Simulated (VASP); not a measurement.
Here is a VASP 6.6.1 calculation.

Contents of INCAR:

```
SYSTEM = Ga15N16
  PREC = Accurate
  ENCUT = 450
  EDIFF = 1E-5
  ISMEAR = 0
  SIGMA = 0.03
  LREAL = Auto
  LASPH = .TRUE.
  NELM = 120
  ALGO = Normal
  ISIF = 2
  LWAVE = .FALSE.
  LCHARG = .FALSE.
  ISPIN = 2
  MAGMOM = 0 0 0 0 0 0 0 0 0 0 0 0 0 0 0 0.5 0 0 0 0 0 0 0 0 0.5 0 0.5 0 0.5 0 0
  LORBIT = 11
  NUPDOWN = 2
  GGA = PS
  NBANDS = 162
  NELECT = 276.0
```

File KPOINTS:

```
Automatic mesh
0
G
  3 3 2
  0 0 0
```

File POSCAR:

```
Ga15N16
1.0
    6.3800000000      0.0000000000      0.0000000000
   -3.1900000000      5.5252420762      0.0000000000
    0.0000000000      0.0000000000     10.3780000000
Ga N
15 16
Direct
    0.3333333333      0.1666666667      0.5000000000
    0.3333333333      0.6666666667      0.0000000000
    0.3333333333      0.6666666667      0.5000000000
    0.8333333333      0.1666666667      0.0000000000
    0.8333333333      0.1666666667      0.5000000000
    0.8333333333      0.6666666667      0.0000000000
    0.8333333333      0.6666666667      0.5000000000
    0.1666666667      0.3333333333      0.2500000000
    0.1666666667      0.3333333333      0.7500000000
    0.1666666667      0.8333333333      0.2500000000
    0.1666666667      0.8333333333      0.7500000000
    0.6666666667      0.3333333333      0.2500000000
    0.6666666667      0.3333333333      0.7500000000
    0.6666666667      0.8333333333      0.2500000000
    0.6666666667      0.8333333333      0.7500000000
    0.3333333333      0.1666666667      0.1875000000
    0.3333333333      0.1666666667      0.6875000000
    0.3333333333      0.6666666667      0.1875000000
    0.3333333333      0.6666666667      0.6875000000
    0.8333333333      0.1666666667      0.1875000000
    0.8333333333      0.1666666667      0.6875000000
    0.8333333333      0.6666666667      0.1875000000
    0.8333333333      0.6666666667      0.6875000000
    0.1666666667      0.3333333333      0.4375000000
    0.1666666667      0.3333333333      0.9375000000
    0.1666666667      0.8333333333      0.4375000000
    0.1666666667      0.8333333333      0.9375000000
    0.6666666667      0.3333333333      0.4375000000
    0.6666666667      0.3333333333      0.9375000000
    0.6666666667      0.8333333333      0.4375000000
    0.6666666667      0.8333333333      0.9375000000
```

Potentials or basis: VASP PAW PBE potentials, release 64 (Ga_d, N).

Command:

```bash
$ cat potpaw_PBE.64/Ga_d/POTCAR potpaw_PBE.64/N/POTCAR > POTCAR
$ mpirun -np 1 vasp_std > vasp.out
```

(1) Predict the largest force.

Results:

(1) 1.440 eV/Å.

Caveat: the k mesh is coarse (spacing up to 0.38 Å⁻¹), so the values aren't converged; the PAW data sets were made with another functional, which shifts forces and pressure a little; the cell's inner coordinates are idealised or old, which leaves forces on the atoms; the total moment is fixed, so each spin has its own Fermi level.

Timing: the PBEsol single point behind this (31 atoms in its input) took 22 min (wall time) on one MPI rank of Intel Xeon Platinum 8488C (Sapphire Rapids). The host was shared with other jobs, which can slow a run.
